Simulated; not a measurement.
LaSi2Ru3: energy above given cell and pressure against volume ratio

Plane-wave density functional theory, PAW datasets, Gaussian smearing 0.05 eV: equation of state, the given cell scaled in volume with shape and atoms relaxed at each volume. The results are calculated, by an electronic-structure code.

The cell before it is scaled or strained (space group P6_3/mcm, No. 193):
```
CELL_PARAMETERS angstrom
5.65280 0.00000 0.00000
-2.82640 4.89550 0.00000
0.00000 0.00000 7.27250
ATOMIC_POSITIONS crystal
La 0.00000 0.00000 0.00000
La 0.00000 0.00000 0.50000
Si 0.33330 0.66670 0.00000
Si 0.66670 0.33330 0.50000
Si 0.66670 0.33330 0.00000
Si 0.33330 0.66670 0.50000
Ru 0.47960 0.00000 0.25000
Ru 0.47960 0.47960 0.75000
Ru 0.00000 0.47960 0.25000
Ru 0.52040 0.00000 0.75000
Ru 0.52040 0.52040 0.25000
Ru 0.00000 0.52040 0.75000
```

Settings of every row: paw set soft_2; functional PBE; spin treatment none; moment partition spheres; spin axis none; wave cutoff 420 eV; k mesh 6x6x4; symmetry use detected.

Atom hubbard u: 0 on all atoms.

| row | volume ratio | V (Å³/atom) | energy above given cell (meV per atom) | pressure (GPa) |
| --- | --- | --- | --- | --- |
| 1 | 0.945 | 15.849 | 28.58 | 10.568 |
| 2 | 0.96 | 16.1 | 14.59 | 7.365 |
| 3 | 0.98 | 16.436 | 3.41 | 3.446 |
| 4 | 1 | 16.771 | 0 | 0 |
| 5 | 1.02 | 17.107 | ? | ? |
| 6 | 1.04 | 17.442 | 12.76 | -5.86 |
| 7 | 1.07 | 17.945 | 37.29 | -9.545 |
| 8 | 1.1 | 18.448 | 71.24 | -12.501 |

Question: what energy above given cell and pressure should row 5 give?

Worked fit of energy above given cell. Take u = (V_r/V)^(2/3) − 1 with V_r = 16.771 Å³ an atom, which is twice the finite (Eulerian) strain; such expansions in the strain, on which the Birch-Murnaghan equation of state is built, carry the rest volume and the bulk modulus. The shown rows have u = 0.03842, 0.0276, 0.01354, 0, -0.02581, -0.0441, -0.06156. Least squares give energy above given cell = −0.027 − 11.87 × u + 19293.4 × u² + 10786 × u³ meV per atom; a parabola predicts inner rows, each left out in turn, worse (root mean square 0.41 against 0.25 meV per atom). The rows lie off it by -0.03, 0.02, 0.03, 0.03, -0.19, 0.20, -0.06 (root mean square 0.11 meV per atom). Its lowest point lies at u = 0.0003, or V = 16.76 Å³ an atom, and the curvature there gives the bulk modulus with shape and atoms relaxed, B = (4/9)(1 + u)² E″(u)/V = 164 GPa. The withheld row has u = -0.01314, so the fit gives −0.027 − 11.87 × (-0.01314) + 19293.4 × (-0.01314)² + 10786 × (-0.01314)³ = 3.44 meV per atom.

The calculation gave 3.33 meV per atom. The fit lies 0.11 meV per atom (3.3 % of the value, 0.15 % of the column's range) above it; its largest miss of a shown row is 0.20 meV per atom.

Worked fit of pressure. Take u = (V_r/V)^(2/3) − 1 with V_r = 16.771 Å³ an atom, which is twice the finite (Eulerian) strain; such expansions in the strain, on which the Birch-Murnaghan equation of state is built, carry the rest volume and the bulk modulus. The shown rows have u = 0.03842, 0.0276, 0.01354, 0, -0.02581, -0.0441, -0.06156. Least squares give pressure = −0.0017 + 247.228 × u + 716.25 × u² GPa; a straight line predicts inner rows, each left out in turn, worse (root mean square 0.63 against 0.043 GPa). The rows lie off it by 0.014, -0.002, -0.031, 0.002, 0.046, -0.034, 0.006 (root mean square 0.025 GPa). The pressure vanishes at u = 0.0000, or V = 16.77 Å³ an atom, and there the bulk modulus with shape and atoms relaxed is B = −V dP/dV = (2/3)(1 + u) dP/du = 165 GPa. The withheld row has u = -0.01314, so the fit gives −0.0017 + 247.228 × (-0.01314) + 716.25 × (-0.01314)² = -3.127 GPa.

The calculation gave -3.058 GPa. The fit lies 0.069 GPa (2.3 % of the value, 0.3 % of the column's range) below it; its largest miss of a shown row is 0.046 GPa.

Wall time of the runs with 12 atoms in the input, where recorded: PBE fixed-volume relaxation (7 runs), 29 s to 1.7 min each; PBE single point, 56 s. They ran on 4 threads of AMD EPYC 7R43 (Zen 3). Launch command: `dft run input.yaml --threads 4 --pin off --max-ram 8192MiB --backend cpu --events-out ev --progress --plain --runs-dir out`. This isn't a like-for-like benchmark. The hosts were shared, and the program was a development build.
